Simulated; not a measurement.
Write the native input for the program that does the following.

- Task: relaxation of cell and atoms
- Functional: r2SCAN
- Dispersion: D4
- Potentials or basis: all-electron LAPW, scalar-relativistic
- Basis error allowed: 0.001 eV/atom
- k mesh: 8 × 8 × 7
- Occupations: fermi-dirac, width 0.05 eV
- Spin: no spin polarisation

PbS:

```
Pb S
1.0
     4.08970    0.00000    0.00000
    -2.04485    3.54178    0.00000
     0.00000    0.00000    3.78817
Pb S
1 1
Cartesian
  0.0000 0.0000 0.0000
  2.0448 1.1806 1.8941
```

Measurements of this composition are mostly on another form, of space group No. 225.

The input as run:

input.yaml

```yaml
crystal:
  lattice:
    - [4.0896976867, 0.0, 0.0]
    - [-2.0448488433, 3.5417820905, 0.0]
    - [0.0, 0.0, 3.788167]
  atoms:
    - { symbol: Pb, position: [0.0, 0.0, 0.0] }
    - { symbol: S, position: [0.6666666667, 0.3333333333, 0.5] }
kpoints:
  mp_grid: { grid: [8, 8, 7] }
scf:
  occupations: { method: fermi_dirac, width: 0.05 }
hamiltonian:
  xc: r2scan
  dispersion: d4
  pseudopotentials: { kind: all_electron, lapw: { basis_error: 0.001 } }
output:
  forces: true
  stress: true
relax:
  f_tol: 0.02
  max_steps: 60
  cell: {}
```

Potentials or basis: all-electron LAPW, scalar-relativistic.

The run is started by

```bash
$ dft run input.yaml --threads 1 --pin off --max-ram 3072MiB --backend cpu --events-out ev --progress --plain --runs-dir out
```

Results of the run:

| Property | Result |
| --- | --- |
| Relaxed volume | 26.57 Å³/atom |
| Relaxed cell | a = 4.033 Å, b = 4.033 Å, c = 3.772 Å, α = 90.00°, β = 90.00°, γ = 120.00° |
| Space group after relaxing (to 0.05 Å) | P-6m2 (No. 187) |
| Energy gained by relaxing | 4.4 meV/atom |
| Ionic steps | 5 |
| Pressure after relaxing | 0.0 GPa |

Run time: 54 s on 1 thread of Arm Neoverse V2, on a shared host, peak memory 0.37 GiB.
